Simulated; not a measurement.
# Coordination and 27Al quadrupole coupling in AlH₃

Cell: an entry of the Crystallography Open Database (COD) whose atoms were relaxed with PBE, the cell held.

Space group Pnnm (No. 58); a = 5.3806, b = 7.3555, c = 5.7751 Å.

```csv
site,Wyckoff,site symmetry,x,y,z
Al1,2b,..2/m,0.0000,0.0000,0.5000
Al3,4g,..m,0.7889,0.0865,0.0000
H7,2d,..2/m,0.0000,0.5000,0.5000
H9,8h,1,0.7966,0.0861,0.2988
H17,4g,..m,0.1009,0.1394,0.0000
H21,4g,..m,0.6787,0.3025,0.0000
```

One atom of each set is listed.

All values are calculated (DFT, PBE, plane waves and PAW, scalar-relativistic, 420 eV cutoff, Γ-centred 5×4×5 k-points, Fermi–Dirac smearing 0.02 eV), not measured.

Q(27Al) = 146.6 mb.

(1) Order the Al environments from the weakest to the strongest quadrupole coupling.
A. Al1: 6 H at 1.72–1.74 Å
B. Al3: 6 H at 1.68–1.76 Å

## Answers

(1) B (2.67 MHz, η = 0.70), A (3.36 MHz, η = 0.06).

Like point charges on the first shell alone (each adding as 1/d³) would give the same order.

Timing: the run behind this (24 atoms in its input) took 40 s of wall time on one thread of Intel Xeon 6975P-C (Granite Rapids). The host was shared with other jobs. The program was a development build.
